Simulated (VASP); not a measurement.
A run of VASP 6.6.1 is set up as follows.

Contents of INCAR:

```
SYSTEM = EuFe2As2
  ALGO = Normal
  EDIFF = 1E-7
  ENCUT = 600
  GGA = PS
  ISIF = 2
  ISMEAR = -1
  ISPIN = 2
  LASPH = .TRUE.
  LCHARG = .FALSE.
  LDAU = .TRUE.
  LDAUJ = 0 0 0
  LDAUL = 3 -1 -1
  LDAUPRINT = 1
  LDAUTYPE = 2
  LDAUU = 6 0 0
  LEFG = .TRUE.
  LMAXMIX = 6
  LORBIT = 11
  LREAL = .FALSE.
  LWAVE = .FALSE.
  MAGMOM = 7 2.5 2.5 0 0
  NELM = 150
  PREC = Accurate
  SIGMA = 0.05
```

Contents of KPOINTS:

```
k-points
0
G
  12 12 12
  0 0 0
```

The input POSCAR:

```
EuFe2As2
1.0
   -1.9531000000      1.9531000000      6.0623500000
    1.9531000000     -1.9531000000      6.0623500000
    1.9531000000      1.9531000000     -6.0623500000
Eu Fe As
1 2 2
Direct
    0.0000000000      0.0000000000      0.0000000000
    0.2500000000      0.7500000000      0.5000000000
    0.7500000000      0.2500000000      0.5000000000
    0.3625000000      0.3625000000      0.0000000000
    0.6375000000      0.6375000000      0.0000000000
```

Potentials or basis: VASP PAW PBE potentials, release 64 (Eu, Fe_sv, As_d).

Launch:

```console
$ cat potpaw_PBE.64/Eu/POTCAR potpaw_PBE.64/Fe_sv/POTCAR potpaw_PBE.64/As_d/POTCAR > POTCAR
$ mpirun -np 1 vasp_std > vasp.out
```

Q: What does it give for the largest force?

A: 1.216 eV/Å.

Q: Predict the site moments.

A: Eu +6.74; Fe +0.66; As -0.07 μB.

Q: Predict the band gap on the k mesh.

A: None (metal or under the smearing width).

Q: Predict the net moment.

A: 8.40 μB per cell.

Electric field gradients, principal values (V/Å²):
```
atom     Vxx     Vyy      Vzz
1 Eu  29.862  29.863  -59.725
2 Fe  -3.455  -3.482    6.938
3 Fe  -3.455  -3.482    6.938
4 As  -5.396  -5.400   10.795
5 As  -5.396  -5.400   10.795
```

Caveat: the PAW data sets were made with another functional, which shifts forces and pressure a little; spin-orbit coupling is left out, which moves the levels of the heavy elements; only a ferromagnetic start was run, and an antiferromagnetic order may lie lower in energy. The state reached can hang on the start; a lower one may exist.

Cost: the VASP run behind this (5 atoms in its input) needed 98 min of wall time on one MPI rank of Intel Xeon 6975P-C (Granite Rapids). The host was shared with other jobs.
